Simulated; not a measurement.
**RbAuI$_{3}$: reading a single point**

```xyz
10
Lattice="3.3852 3.9819 5.9256 3.3852 -3.9819 5.9256 8.7600 0.0000 0.0000" Properties=species:S:1:pos:R:3 pbc="T T T"
Au    0.0000    0.0000    0.0000
Au    7.7652    0.0000    5.9256
Rb   11.6566    0.0000    8.6845
Rb    3.8738    0.0000    3.1666
I     5.2238   -2.1152    6.3489
I    10.3066   -2.1152    5.5023
I    10.3066    2.1152    5.5023
I     5.2238    2.1152    6.3489
I     7.9279    0.0000    8.4992
I     7.6025    0.0000    3.3520
```

The numbers come from plane-wave PAW DFT: PBEsol, no spin polarisation, 420 eV, 5×5×5 Γ-centred k points, fermi-dirac occupations (width 0.1072 eV). Nothing was relaxed. The cell carries a charge of -2 e on a uniform background.

- Contacts: Au–I at 2.58 Å: least valence density 0.57 e/Å³ and ELF 0.43 there. Rb–I at 3.73 Å: least valence density 0.06 e/Å³ and ELF 0.05 there, a closed-shell (ionic or weak) contact. These are pseudo-fields; inside the PAW spheres they differ from the all-electron ones.
- Electronic structure: The gap is 0.49 eV, indirect (the least direct gap found is 0.55 eV). A semilocal functional usually gives too small a gap.
- Band edges: Within 0.7 eV of the edges, the states project mainly on I p (64 %) and Au d (28 %) below the gap and on Au s (37 %) and I p (32 %) above it.
- Forces: The largest is on I5 (and as large on other atoms): 1.53 eV/Å, components (1.03, 1.09, 0.30). It makes 177° with the line to a nearest neighbour, Au1 at 2.65 Å, pointing away from it.

Origin: a database entry at a rescaled volume. Caveats: no spin-orbit coupling, which can shift this gap by tenths of an eV; atoms or cell far from equilibrium; charged cell with a uniform background.

Cost: 3.3 min on 1 thread of AMD EPYC 7R13 Processor (Zen 3), with other jobs on the host, peak memory 2 GiB (start from a saved density). The time holds forces, stress, DOS, bands, ELF.
